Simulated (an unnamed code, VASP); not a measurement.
**HfC, level by level in two programs**

```
Hf C
1.0
     0.00000    2.32500    2.32500
     2.32500    0.00000    2.32500
     2.32500    2.32500    0.00000
Hf C
1 1
Cartesian
  2.3250 2.3250 2.3250
  0.0000 0.0000 0.0000
```

Single points on this cell with VASP 6.6.1 and the unnamed code. Each row is one pair of runs. Alike in all rows: spin: off; k mesh: 10 × 10 × 10.

```tsv
level	smearing	VASP's potentials, cutoff	unnamed code's potentials, cutoff	gap on the k mesh at the Fermi level (eV), VASP	gap on the k mesh at the Fermi level (eV), the unnamed code	pressure (GPa), VASP	pressure (GPa), the unnamed code
PBE	fermi-dirac, width 0.05 eV	VASP PAW PBE potentials, release 64 (Hf_pv, C), 520 eV	unnamed-code PAW, 420 eV	none	none	-0.4	0.2
PBEsol	gaussian, width 0.1 eV	VASP PAW PBE potentials, release 64 (Hf_pv, C), 520 eV	unnamed-code PAW, 420 eV	none	none	-7.0	-6.5
PBEsol	gaussian, width 0.02 eV	VASP PAW PBE potentials, release 64 (Hf_pv, C), 520 eV	unnamed-code PAW, 420 eV	none	?	-7.0	?
BLYP	tetrahedron	VASP PAW PBE potentials, release 64 (Hf_pv, C), 520 eV	unnamed-code PAW, 420 eV	none	none	7.6	7.5
PBEsol	gaussian, width 0.05 eV	VASP PAW PBE potentials, release 64 (Hf_pv, C), 520 eV	unnamed-code PAW, 420 eV	none	none	-7.0	-6.5
r2SCAN	fermi-dirac, width 0.05 eV	VASP PAW PBE potentials, release 64 (Hf_pv, C), 520 eV	unnamed-code PAW, 500 eV	none	none	-2.5	-1.4
LDA	fermi-dirac, width 0.05 eV	VASP PAW LDA potentials, release 64 (Hf_pv, C), 520 eV	unnamed-code PAW, 420 eV	none	none	-11.6	-11.9
```

**Question.** Fill in what the unnamed code gave in row 3.

**Answer.** gap on the k mesh at the Fermi level (eV): none; pressure (GPa): -6.5.

A gap of «none» marks a metal or a gap that the smearing closes.

Caveats: the PAW data sets were made with another functional, which shifts forces and pressure a little (VASP); tetrahedron occupations give inexact forces and stress in metals (VASP); the PAW data sets come from PBE, with cores solved anew for the run's functional, which leaves a small shift of forces and pressure (unnamed code); with tetrahedron occupations forces and stress needn't match the slope of the energy (unnamed code).

Wall times: PBEsol single point in the unnamed code (3 runs), 0.72 to 0.93 s each on 2 threads; PBE single point in the unnamed code, 1 s on 2 threads; r2SCAN single point in the unnamed code, 4.5 s on one thread. Between them, the runs used 1 to 2 threads of various AMD EPYC, Arm Neoverse and Intel Xeon processors. Each time covers all that its run computed. The hosts were shared, so the times are rough. The unnamed code was a development build.
